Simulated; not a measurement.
A calculation with the program of SrC2 (native input, structure typed inline):

Contents of input.yaml:

```yaml
crystal:
  lattice:
    - [4.17142026, 0.0, 0.0]
    - [1.7784801592, 3.7732950201, 0.0]
    - [-1.9209462048, -1.2182215227, 7.3391832625]
  atoms:
    - { symbol: Sr, position: [0.1833, 0.8167, 0.75] }
    - { symbol: Sr, position: [0.8167, 0.1833, 0.25] }
    - { symbol: C, position: [0.443, 0.113, 0.561] }
    - { symbol: C, position: [0.887, 0.557, 0.939] }
    - { symbol: C, position: [0.557, 0.887, 0.439] }
    - { symbol: C, position: [0.113, 0.443, 0.061] }
hamiltonian:
  xc: lda
  pseudopotentials: { kind: paw, xc_functional: lda, accuracy: standard }
kpoints:
  mp_grid: { grid: [7, 7, 4] }
scf:
  occupations: { method: cold, width: 0.05 }
output:
  forces: true
  stress: true
  eigenvalues: true
  write_density: true
  write_potential: true
  elf: true
  volumetric_format: npy
```

Potentials or basis: JTH PAW LDA.

Launch:

```bash
$ dft run input.yaml --threads 2 --pin off --max-ram 5120MiB --backend cpu --events-out ev --progress --plain --runs-dir out
```

Question: Write the same calculation in another form: ASE script, structure from a P1 CIF.

Answer: As run:

The input run.py:

```python
import json

import ase.io
import numpy as np

import dft as az

atoms = ase.io.read("SrC2.cif")
atoms.info.pop("occupancy", None)

calculation = (
    az.Crystal.from_ase(atoms)
    .calculation()
    .kpoints(7, 7, 4)
    .functional("lda")
    .pseudopotentials(kind="paw", accuracy="standard", xc_functional="lda")
    .occupations(method="cold", width=0.05)
    .density()
    .potential()
    .output_files(volumetric_format="npy")
    .electron_localization_function()
    .forces()
    .stress()
    .band_table(publish=True)
)
outcome = calculation.run(threads=2, events_out="events.jsonl")

report = outcome.report
for line in open("events.jsonl"):
    event = json.loads(line)
    if event["event"] == "scf_iter":
        d = event["data"]
        print(f"SCF {d['iter']:3d}  HF = {d['harris_foulkes_ev']:.6f} eV  dr2 = {d['dr2_ev']:.2e} eV")
    elif event["event"] in ("relax_step", "md_step"):
        d = event["data"]
        print(f"{event['event']} {d['step']:3d}  E = {d['lagrangian_ev']:.6f} eV")
np.set_printoptions(precision=5, suppress=True, linewidth=110)
print("converged:", report["converged"], "after", report["n_iterations"], "iterations")
print(f"free energy {report['free_energy_ev']:.6f} eV, Fermi level {report['fermi_energy_ev']:.4f} eV")
for key in ("band_edges_ev", "magnetization_mub", "site_moments_mub", "site_moments_nc_mub", "forces_ev_ang",
                "stress_gpa", "kpoints_frac", "eigenvalues_ev"):
    if report.get(key) is not None:
        print(key, np.array(report[key]), sep="\n")
```

The input SrC2.cif:

```cif
data_SrC2
_cell_length_a 4.17142026
_cell_length_b 4.17142026
_cell_length_c 7.68360000
_cell_angle_alpha 104.47786803
_cell_angle_beta 104.47786803
_cell_angle_gamma 64.76392996
_space_group_name_H-M_alt 'P1'
_space_group_name_Hall 'P 1'
_space_group_IT_number 1
loop_
_space_group_symop_operation_xyz
'x,y,z'
loop_
_atom_site_label
_atom_site_type_symbol
_atom_site_symmetry_multiplicity
_atom_site_Wyckoff_symbol
_atom_site_fract_x
_atom_site_fract_y
_atom_site_fract_z
_atom_site_occupancy
Sr1 Sr 1 a 0.1833000000 0.8167000000 0.7500000000 1
Sr2 Sr 1 a 0.8167000000 0.1833000000 0.2500000000 1
C1 C 1 a 0.4430000000 0.1130000000 0.5610000000 1
C2 C 1 a 0.8870000000 0.5570000000 0.9390000000 1
C3 C 1 a 0.5570000000 0.8870000000 0.4390000000 1
C4 C 1 a 0.1130000000 0.4430000000 0.0610000000 1
```

Potentials or basis: JTH PAW LDA.

Launch:

```bash
$ python run.py
```

Both were run:

|  | native input, structure typed inline | ASE script, structure from a P1 CIF |
| --- | --- | --- |
| Pressure | 3.9 GPa | 3.9 GPa |
| Largest force | 7.401 eV/Å | 7.401 eV/Å |
| Band gap on the k mesh | 2.38 eV, indirect (least direct gap 2.67 eV) | 2.38 eV, indirect (least direct gap 2.67 eV) |

Keys that steer only the numerical path or the files written may differ.

Caveat: odd divisions of the mesh miss points on the zone boundary, where band edges often lie, so the gap on the mesh can be too wide; forces of over 1 eV/Å show positions far from the minimum, so gaps and moduli don't describe the material at rest.

Time and hardware: of two timed runs behind this (inputs of 6 atoms), the shorter took 13 s of wall time and the longer 14 s, on 2 threads of Arm Neoverse V1. The hosts were shared, and the program was a development build.
